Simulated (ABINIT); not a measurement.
Input of an ABINIT 10.8.3 (patched build) run:

File run.abi:

```
# Pseudopotentials
pp_dirpath "./"
pseudos "Se.hgh, Ti.hgh, S.hgh"

# Structure
acell 6.5918711321 6.5918711319 11.682086119
rprim
     1.0000000000     0.0000000000     0.0000000000
    -0.5000000000     0.8660254038     0.0000000000
     0.0000000000     0.0000000000     1.0000000000
ntypat 3
znucl 34 22 16
natom 3
typat 1 2 3
xred
     0.6666666667     0.3333333333     0.2432106800
     0.3333333333     0.6666666667     0.9859768000
     0.0000000000     0.0000000000     0.7708135100

# Plane-wave basis
ecut 32.0

# k points
kptopt 1
ngkpt 7 7 4
nshiftk 1
shiftk 0.0 0.0 0.0

# Exchange and correlation
ixc 7

# Bands and occupations
nband 12
occopt 3
tsmear 0.00183747

# SCF cycle
nstep 100
tolvrs 1.0e-10

# Output
iomode 3
prtwf 0
prteig 0
prtebands 0
enunit 1
prtden 1
prtvha 1
prtvclmb 1
prtpot 1
prtelf 1
```

Potentials or basis: HGH LDA.

The run is started by

```sh
$ abinit run.abi > log 2>&1
```

**Question.** Predict the band gap on the k mesh.

**Answer.** None (metal or under the smearing width).

**Question.** Estimate the largest force.

**Answer.** 0.341 eV/Å.

Forces in eV/Å, atoms in the order of the input:
```
Se   0.000  0.000 -0.269
Ti   0.000  0.000 -0.072
S    0.000  0.000  0.341
```

Caveat: HGH potentials are hard and often keep d shells in the core, so these values are rough.

Run time: the LDA single point behind this (3 atoms in its input) took 77 s of wall time on one thread of Arm Neoverse N1. The host was shared with other jobs, which can slow a run.
